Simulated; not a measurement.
Here is a calculation.

Contents of input.yaml:

```yaml
crystal:
  lattice:
    - [2.1854287657, 1.2617578862, 7.2125557434]
    - [-2.1854287657, 1.2617578862, 7.2125557434]
    - [0.0, -2.5235157723, 7.2125557434]
  atoms:
    - { symbol: Te, position: [0.50668633, 0.50668633, 0.50668633] }
    - { symbol: Cd, position: [0.11829467, 0.11829467, 0.11829467] }
    - { symbol: Se, position: [0.994869, 0.994869, 0.994869] }
    - { symbol: Zn, position: [0.63015, 0.63015, 0.63015] }
hamiltonian:
  xc: pbe
  pseudopotentials: { kind: paw }
kpoints:
  mp_grid: { grid: [7, 7, 7] }
scf:
  occupations: { method: fermi_dirac, width: 0.05 }
output:
  forces: true
  stress: true
  eigenvalues: true
```

Potentials or basis: built-in PAW.

Command:

```sh
$ dft run input.yaml --threads 2 --pin off --max-ram 5120MiB --backend cpu --events-out ev --progress --plain --runs-dir out
```

Estimate the largest force.

0.035 eV/Å.

Estimate the band gap on the k mesh.

none (metal or under the smearing width).

Forces on the atoms (eV/Å):
```
Te   0.000  0.000  0.021
Cd   0.000  0.000 -0.020
Se   0.000  0.000  0.035
Zn   0.000  0.000 -0.035
```

The run has no spin-orbit coupling, so splittings on Te are missing.

Timing: the PBE single point behind this (4 atoms in its input) took 13 s of wall time on 2 threads of Intel Xeon at 2.7 GHz, with a peak memory of 0.52 GiB. The host was shared, so the time is rough. The program was a development build.
